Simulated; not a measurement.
MgZnO₂ (R-3m) from a database structure, relaxed with r2SCAN. It is trigonal, R-3m (No. 166); a = 3.001 Å, c = 14.625 Å in the conventional setting, 9.50 Å³ an atom. Mg is surrounded by 6 O at 2.10 Å; Zn is surrounded by 6 O at 2.14 Å; O is surrounded by 3 Mg at 2.10 Å and 3 Zn at 2.14 Å.

The axes x, y and z are those of this cell:
```yaml
crystal:
  lattice:
    - [1.50035, 0.86622, 4.87497]
    - [-1.50035, 0.86622, 4.87497]
    - [0.00000, -1.73245, 4.87497]
  atoms:
    - { symbol: Mg, position: [0.00000, 0.00000, 0.00000] }
    - { symbol: Zn, position: [0.50000, 0.50000, 0.50000] }
    - { symbol: O, position: [0.25225, 0.25225, 0.25225] }
    - { symbol: O, position: [0.74775, 0.74775, 0.74775] }
```

Unstrained: PBE gives an indirect gap of 2.678 eV, from T to Γ; the least direct gap is 3.005 eV at Γ. r2SCAN gives an indirect gap of 3.382 eV, from T to Γ; the least direct gap is 3.719 eV at Γ. HSE06 gives an indirect gap of 4.471 eV, from T to Γ; the least direct gap is 4.845 eV at Γ. Meshes: PBE 10×10×10, r2SCAN 10×10×10, HSE06 6×6×6. Strains are changes of length per length. After each strain the atoms were relaxed again with r2SCAN within the symmetry that the strain leaves, so tilts or polar shifts that break it weren't tested; points keep the names that they have in the unstrained zone. Calculated for a static, non-magnetic cell.

Task: Apply uniaxial +3.73 % along z, other directions held. How far does the gap move, against the unstrained cell?

Result: PBE: the gap goes from 2.678 to 2.362 eV (-0.316 eV). r2SCAN: the gap goes from 3.382 to 3.054 eV (-0.328 eV). HSE06: the gap goes from 4.471 to 4.101 eV (-0.370 eV). The r2SCAN energy rises by 13.6 meV an atom.

Task: Estimate what uniaxial +3.65 % along y, other directions held does to the gap.

Result: PBE: the gap goes from 2.678 to 2.385 eV (-0.293 eV). r2SCAN: the gap goes from 3.382 to 3.075 eV (-0.307 eV). HSE06: the gap goes from 4.471 to 4.135 eV (-0.336 eV). The r2SCAN energy rises by 12.2 meV an atom.

Task: Apply isotropic -4.71 % on every length. How far does the gap move, against the unstrained cell?

Result: PBE: the gap goes from 2.678 to 3.727 eV (+1.049 eV). r2SCAN: the gap goes from 3.382 to 4.478 eV (+1.096 eV). HSE06: the gap goes from 4.471 to 5.699 eV (+1.228 eV). The r2SCAN energy rises by 124.0 meV an atom.

Task: For epitaxial +1.51 % in the xy plane, how far does the free direction move, and what happens to the gap?

Result: The normal strain at zero normal stress is -0.85 %, 0.57 of the in-plane strain with the sign turned. PBE: the gap goes from 2.678 to 2.565 eV (-0.113 eV). r2SCAN: the gap goes from 3.382 to 3.262 eV (-0.120 eV). HSE06: the gap goes from 4.471 to 4.334 eV (-0.137 eV).

Wall times with 4 atoms in the input: PBE single point (5 runs), 4.2 to 12 s each; r2SCAN single point (5 runs), 8.9 to 20 s each; HSE06 single point (5 runs), 2.4 to 4.9 min each. They ran on 4 threads of Intel Xeon at 2.5 GHz (Skylake/Cascade Lake). Launch command: `dft run input.yaml --threads 4 --pin off --max-ram 4608MiB --backend cpu --events-out ev --progress --plain --runs-dir out`. The times give a sense of scale, and aren't a controlled comparison. The hosts were shared with other jobs. The program was a development build.
